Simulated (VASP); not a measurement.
# MgTe (Imm2) in VASP: a series of runs, part 2 of 2

VASP 6.6.1.

### 4 Single point, PBEsol (all Mg atoms moved +0.175 Å, as atom 1 along Cartesian [1 -1 0])

The input, INCAR:

```
ALGO     = Fast           # electronic algorithm
EDIFF    = 1E-7           # SCF threshold, eV
ENCUT    = 520            # plane-wave cutoff, eV
GGA      = PS             # functional
ISIF     = 2              # what is computed and relaxed
ISMEAR   = 0              # smearing method
LASPH    = True           # aspherical terms in the spheres
LCHARG   = False          # write CHGCAR
LREAL    = False          # projectors in reciprocal space
LWAVE    = False          # write WAVECAR
NBANDS   = 11             # bands
NELM     = 100            # most SCF steps
PREC     = Accurate       # precision mode
SIGMA    = 0.05           # smearing width, eV
```

The input, KPOINTS:

```
k-points
0
Gamma
  10 10 10
```

The input, POSCAR:

```
MgTe
1.0
    0.0000000000      2.9723952200      2.9723952200
    2.9723952200      0.0000000000      2.9723952200
    2.9723952200      2.9723952200      0.0000000000
Mg Te
1 1
Direct
   -0.0416309668      0.0416309668      0.0000000000
    0.5000000000      0.5000000000      0.5000000000
```

Potentials or basis: VASP PAW PBE potentials, release 64 (Mg, Te).

The run is started by

```bash
cat potpaw_PBE.64/Mg/POTCAR potpaw_PBE.64/Te/POTCAR > POTCAR
mpirun -np 1 vasp_std > vasp.out
```

OUTCAR:

```text
EDIFF = 1E-7
   ENCUT = 520
   GGA = PS
   ISIF = 2
   ISMEAR = 0
   LASPH = True
   LREAL = False
   NELM = 100
   PREC = Accurate

 ion  position               nearest neighbor table
   1  0.958  0.042  0.000-   2 2.85   2 2.85   2 2.98   2 2.98   2 3.10   2 3.10
   2  0.500  0.500  0.500-   1 2.85   1 2.85   1 2.98   1 2.98   1 3.10   1 3.10

  LATTYP: Found a face centered cubic cell.
 ALAT       =     5.9447904400

  Lattice vectors:

 A1 = (   0.0000000000,   2.9723952200,   2.9723952200)
 A2 = (   2.9723952200,   0.0000000000,   2.9723952200)
 A3 = (   2.9723952200,   2.9723952200,   0.0000000000)

Analysis of symmetry for initial positions (statically):
=====================================================================
 Subroutine PRICEL returns:
 Original cell was already a primitive cell.

 Routine SETGRP: Setting up the symmetry group for a
 face centered cubic supercell.

 Subroutine GETGRP returns: Found  4 space group operations
 (whereof  4 operations were pure point group operations)
 out of a pool of 48 trial point group operations.

The static configuration has the point symmetry C_2v.

Analysis of symmetry for dynamics (positions and initial velocities):
=====================================================================
 Subroutine PRICEL returns:
 Original cell was already a primitive cell.

 Routine SETGRP: Setting up the symmetry group for a
 face centered cubic supercell.

 Subroutine GETGRP returns: Found  4 space group operations
 (whereof  4 operations were pure point group operations)
 out of a pool of 48 trial point group operations.

The dynamic configuration has the point symmetry C_2v.

 Subroutine INISYM returns: Found  4 space group operations
 (whereof  4 operations are pure point group operations),
 and found     1 'primitive' translations

----------------------------------------------------------------------------------------

                                     Primitive cell

  volume of cell :      52.5230

  direct lattice vectors                    reciprocal lattice vectors
     0.000000000  2.972395220  2.972395220    -0.168214508  0.168214508  0.168214508
     2.972395220  0.000000000  2.972395220     0.168214508 -0.168214508  0.168214508
     2.972395220  2.972395220  0.000000000     0.168214508  0.168214508 -0.168214508

  length of vectors
     4.203601633  4.203601633  4.203601633     0.291356075  0.291356075  0.291356075

  position of ions in fractional coordinates (direct lattice)
     0.958369033  0.041630967  0.000000000
     0.500000000  0.500000000  0.500000000

  ion indices of the primitive-cell ions
   primitive index   ion index
                 1           1
                 2           2

----------------------------------------------------------------------------------------

 KPOINTS: k-points

Automatic generation of k-mesh.
 Grid dimensions read from file:
 generate k-points for:   10   10   10

 Generating k-lattice:

  Cartesian coordinates                     Fractional coordinates (reciprocal lattice)
    -0.016821451  0.016821451  0.016821451     0.100000000  0.000000000  0.000000000
     0.016821451 -0.016821451  0.016821451     0.000000000  0.100000000  0.000000000
[... 41 lines left out ...]
   number of dos      NEDOS =    301   number of ions     NIONS =      2
   total plane-waves  NPLWV =  32768
   dimension x,y,z NGX =    32 NGY =   32 NGZ =   32
   dimension x,y,z NGXF=    64 NGYF=   64 NGZF=   64
   ions per type =               1   1
   NGX,Y,Z   is equivalent  to a cutoff of  12.66, 12.66, 12.66 a.u.
   NGXF,Y,Z  is equivalent  to a cutoff of  25.31, 25.31, 25.31 a.u.
 SYSTEM =  unknown system
   PREC   = accura    normal or accurate (medium, high low for compatibility)
   ISTART =      0    job   : 0-new  1-cont  2-samecut
   ICHARG =      2    charge: 1-file 2-atom 10-const
   ISPIN  =      1    spin polarized calculation?
   LNONCOLLINEAR =      F non collinear calculations
   LSORBIT =      F    spin-orbit coupling
   LASPH  =      T    aspherical Exc in radial PAW
   ENCUT  =  520.0 eV  38.22 Ry    6.18 a.u.   7.82  7.82  7.82*2*pi/ulx,y,z
   NELM   =    100;   NELMIN=  2; NELMDL= -5     # of ELM steps
   EDIFF  = 0.1E-06   stopping-criterion for ELM
   LREAL  =      F    real-space projection
   EDIFFG = 0.1E-05   stopping-criterion for IOM
   NSW    =      0    number of steps for IOM
   IBRION =     -1    ionic relax: 0-MD 1-quasi-New 2-CG
   NFREE  =      0    steps in history (QN), initial steepest desc. (CG)
   ISIF   =      2    stress and relaxation
   ISYM   =      2    0-nonsym 1-usesym 2-fastsym
   POTIM  = 0.5000    time-step for ionic-motion
   TEBEG  =    0.0;   TEEND  =   0.0 temperature during run
   PSTRESS=    0.0 pullay stress
   NELECT =       8.0000    total number of electrons
   NUPDOWN=      -1.0000    fix difference up-down
   EMIN   =  10.00;   EMAX   =-10.00  energy-range for DOS
   EFERMI =   0.00;   METHOD = LEGACY
   ISMEAR =     0;   SIGMA  =   0.05  broadening in eV -4-tet -1-fermi 0-gaus
   EFERMI_NEDOS =   21; number of points for ismear=-14 and -15
   IALGO  =     68    algorithm
   IMIX   =      4    mixing-type and parameters
     AMIX     =   0.40;   BMIX     =  1.00
     AMIX_MAG =   1.60;   BMIX_MAG =  1.00
  volume/ion in A,a.u.               =      26.26       177.22
  Fermi-wavevector in a.u.,A,eV,Ry     =   0.874289  1.652166 10.400035  0.764381
  Thomas-Fermi vector in A             =   1.993799
   LORBIT       =      0    0 simple, 1 ext, 2 COOP (PROOUT), +10 PAW based schemes
   GGA     = PS    functional components
   LHFCALC =     F    Hartree Fock is set to
   AEXX    =    0.0000 exact exchange contribution
   IVDW    =     0    specifies the selected vdW correction
   LEPSILON=     F    determine dielectric tensor
   LRPA    =     F    only Hartree local field effects (RPA)
 non-spin polarized calculation
 RMM-DIIS sequential band-by-band and
 Gauss-broadening in eV      SIGMA  =   0.05
  energy-cutoff  :      520.00
  volume of cell :       52.52
 maximum number of plane-waves:      1428
   NGX = 15   NGY = 15   NGZ = 15

 number of electron       7.9999999 magnetization

 Free energy of the ion-electron system (eV)
  ---------------------------------------------------
  ext. energy  EPLUGINS =         0.00000000
  ---------------------------------------------------
  free energy    TOTEN  =        -6.87333195 eV

  energy without entropy =       -6.87333195  energy(sigma->0) =       -6.87333195

 E-fermi :   4.6954     XC(G=0):  -9.1953

 val. band max:        4.4780321588   @ k =   0.0000   0.0000   0.0000
 cond. band min:       4.9210853074   @ k =   0.5000   0.5000   0.0000
 fundamental gap:      0.4430531486
 Fermi energy:         4.6954180062

 k-point     1 :       0.0000    0.0000    0.0000
  band No.  band energies     occupation
      1      -6.9911      2.00000
      2       4.4322      2.00000
      3       4.4750      2.00000
      4       4.4780      2.00000
      5       6.5977      0.00000
      6      10.3815      0.00000
      7      10.4036      0.00000
      8      10.4189      0.00000
      9      12.7127      0.00000
     10      12.7199      0.00000
     11      12.9474      0.00000
[... 309 lines left out ...]
 k-point    24 :       0.1000    0.0000    0.4000
  band No.  band energies     occupation
      1      -6.0473      2.00000
      2       0.2688      2.00000
      3       3.6544      2.00000
      4       3.7252      2.00000
      5       7.9047      0.00000
      6       8.7098      0.00000
      7       9.7395      0.00000
      8      11.4302      0.00000
      9      11.9788      0.00000
     10      14.3415      0.00000
     11      14.6350      0.00000

 [... further k-points ...]

------------------------ aborting loop because EDIFF is reached ----------------------------------------

  FORCE on cell =-STRESS in cart. coord.  units (eV):
  Direction    XX          YY          ZZ          XY          YZ          ZX
  --------------------------------------------------------------------------------------
  -------------------------------------------------------------------------------------
  Total       -0.0411344     -0.0411344     -0.3515445      0.0319707      0.0000000      0.0000000
  in kB       -1.2547744     -1.2547744    -10.7236148      0.9752439      0.0000000      0.0000000
  external PRESSURE =      -4.4110545 kB  Pullay stress =       0.0000000 kB

 VOLUME and BASIS-vectors are now :
 -----------------------------------------------------------------------------
  energy-cutoff  :      520.00
  volume of cell :       52.52
      direct lattice vectors                 reciprocal lattice vectors
     0.000000000  2.972395220  2.972395220    -0.168214508  0.168214508  0.168214508
     2.972395220  0.000000000  2.972395220     0.168214508 -0.168214508  0.168214508
     2.972395220  2.972395220  0.000000000     0.168214508  0.168214508 -0.168214508

 POSITION                                       TOTAL-FORCE (eV/Angst)
 -----------------------------------------------------------------------------------
      0.12374      2.84865      2.97240        -0.211952      0.211952      0.000000
      2.97240      2.97240      2.97240         0.211952     -0.211952      0.000000
 -----------------------------------------------------------------------------------
    total drift:                                0.000041     -0.000041     -0.000000

  FREE ENERGIE OF THE ION-ELECTRON SYSTEM (eV)
  ---------------------------------------------------
  free  energy   TOTEN  =        -6.8733319456 eV

  energy  without entropy=       -6.8733319456  energy(sigma->0) =       -6.87333195
```

Run time: 34 s. Hardware: 1 thread of Intel Xeon 6975P-C (Granite Rapids), shared host; peak memory 0.25 GiB.

What came out:

```
Free energy            : -6.8733 eV
Pressure               : -0.4 GPa
Largest force          : 0.300 eV/Å
Band gap on the k mesh : 0.44 eV, indirect (least direct gap 2.12 eV)
```

Forces in eV/Å, atoms in the order of the input:
```
Mg  -0.212  0.212  0.000
Te   0.212 -0.212  0.000
```

Caveat: the PAW data sets were made with another functional, which shifts forces and pressure a little; spin-orbit coupling is left out, which moves the levels of the heavy elements. A k mesh can miss the band edges.

### 5 Overview

| cell | further INCAR settings | gap on the mesh (eV) | pressure (GPa) | largest force (eV/Å) |
| --- | --- | --- | --- | --- |
| all Mg atoms moved +0.050 Å, as atom 1 along Cartesian [1 -1 0] | ALGO = Fast; EDIFF = 1e-06; NBANDS = 11 | 0.43 | -0.9 | 0.08 |
| all Mg atoms moved +0.075 Å, as atom 1 along Cartesian [1 -1 0] | ALGO = Fast; EDIFF = 1e-06; NBANDS = 11 | 0.43 | -0.9 | 0.12 |
| all Mg atoms moved +0.175 Å, as atom 1 along Cartesian [1 -1 0] | ALGO = Fast; EDIFF = 1e-07; NBANDS = 11 | 0.44 | -0.4 | 0.30 |

Alike in all rows: task single point; level PBEsol; potentials or basis VASP PAW PBE potentials, release 64 (Mg, Te); no spin polarisation; k mesh 10 × 10 × 10; cutoff (eV) 520; smearing gaussian 0.05 eV.

Caveats: the PAW data sets were made with another functional, which shifts forces and pressure a little; spin-orbit coupling is left out, which moves the levels of the heavy elements.

Total energies depend on the potentials used, so only differences within one code and one set of settings carry meaning.
